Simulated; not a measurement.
## TiSi (Cmmm), a vibration from a frozen displacement

These are results of DFT r2SCAN, scalar-relativistic, plane waves, PAW, not measurements. Settings: plane waves to 500 eV, k-mesh 18×18×12 (Γ-centred), Gaussian smearing 0.15 eV. No spin polarisation. Energies are free energies at this smearing, counted from the undisturbed cell; pressure is positive in compression.

The starting cell (as given, not relaxed at this level; it stands at -1.9 GPa, and it needn't be the usual structure):

```xyz
2
Lattice="1.8162 -2.1176 0.0000 1.8162 2.1176 0.0000 0.0000 0.0000 3.8039" Properties=species:S:1:pos:R:3 pbc="T T T"
Ti    1.8162    0.0000    0.0000
Si    0.0000    0.0000    1.9020
```

Every Si atom is moved by x along the Cartesian unit vector (0.000, 0.000, 1.000); the cell and all other atoms stay fixed. The cell's volume is 29.26 Å³; the moved atoms weigh 28.085 u together and the others 47.867 u. Some rows repeat others by symmetry and weren't run.

```csv
x (Å),ΔE (meV/cell),total force on the moved atoms along the move (eV/Å),pressure (GPa)
-0.2000,169.61,1.7300,1.0662
-0.1750,129.25,1.5001,0.3819
-0.1500,94.56,1.2753,-0.2118
-0.1000,41.76,0.8395,-1.1282
-0.0500,10.40,0.4165,-1.6789
0.0000,0.00,0.0000,-1.8617
0.0500,10.40,-0.4165,-1.6789
0.1000,41.76,-0.8395,-1.1282
0.1500,94.56,-1.2753,-0.2118
0.1750,129.25,-1.5001,0.3819
0.2000,169.61,-1.7300,1.0662
```

What frequency belongs to this motion?

The force constant is k = −dF/dx = 8.330 eV/Å², from the parabola through x = -0.0500, 0 and 0.0500. In every cell the moved atoms swing against the rest, so the mass is μ = m₁m₂/(m₁ + m₂) = 17.700 u, and ν̃ = 521.5 cm⁻¹ × √(|k|/μ) = 358 cm⁻¹, at this cell's pressure of -1.9 GPa. To first order in x, and within 1 %, the force on every atom lies along the move and, within each of the two groups, in proportion to the atom's mass, so this is itself a mode at the zone centre of this cell.

How far does the harmonic law reach?

At x = -0.200 Å, kx²/2 = 166.60 meV against the computed 169.61 meV (+1.8 %): the well is still close to harmonic there.

The pressure changes with x². What does that say about the frequency under compression?

With E = k(V)x²/2, k ∝ V^(−2γ) and x scaling with the cell as V^(1/3), P − P0 = −∂E/∂V = (2γ − 2/3) ΔE/V. At x = 0.1000 Å, V(P − P0) = 29.26 × 0.73348 / 160.2 eV = 133.95 meV and ΔE = 41.76 meV, so γ = 1/3 + V(P − P0)/(2ΔE) = 1.94. This is the Grüneisen parameter of the motion under uniform scaling of the cell: shrinking the cell evenly by 1 % in volume raises the frequency by about 1.94 %.

In a metal these slopes depend on the k mesh and the smearing.

The Si layers sit in a true minimum with respect to rigid motion against the Ti layers, and the restoring force is stiff. The likely source is covalent Ti 3d–Si 3p bonding together with short-range repulsion: the move compresses the Ti–Si contacts on one side of each Si layer while stretching those on the other.

The nearly harmonic well and the marked rise of frequency under compression don't conflict. Each contact is anharmonic, stiffening as it shortens, but the Si layer lies midway between equivalent Ti layers, so the odd terms cancel and only a weak quartic hardening remains. Uniform compression shortens the contacts on both sides at once, so their stiffening adds up and appears in the Grüneisen parameter of 1.94. The rise in pressure with displacement, whichever way the Si moves, expresses the same coupling: exciting this vibration favours a larger volume.

A positive curvature along this one coordinate doesn't establish dynamical stability, since layer shear or zone-boundary modes could still be soft.

Timing: 6 of the runs behind this (r2SCAN single point; inputs of 2 atoms) took 48 to 81 s of wall time each (median 60 s), on one thread of Arm Neoverse V1 or Intel Xeon Platinum 8259CL (Skylake/Cascade Lake). Launch command: `dft run input.yaml --threads 1 --pin off --max-ram 2560MiB --backend cpu --events-out ev --progress --plain --runs-dir out`. The hosts were shared, so the times are rough. The program was a development build.
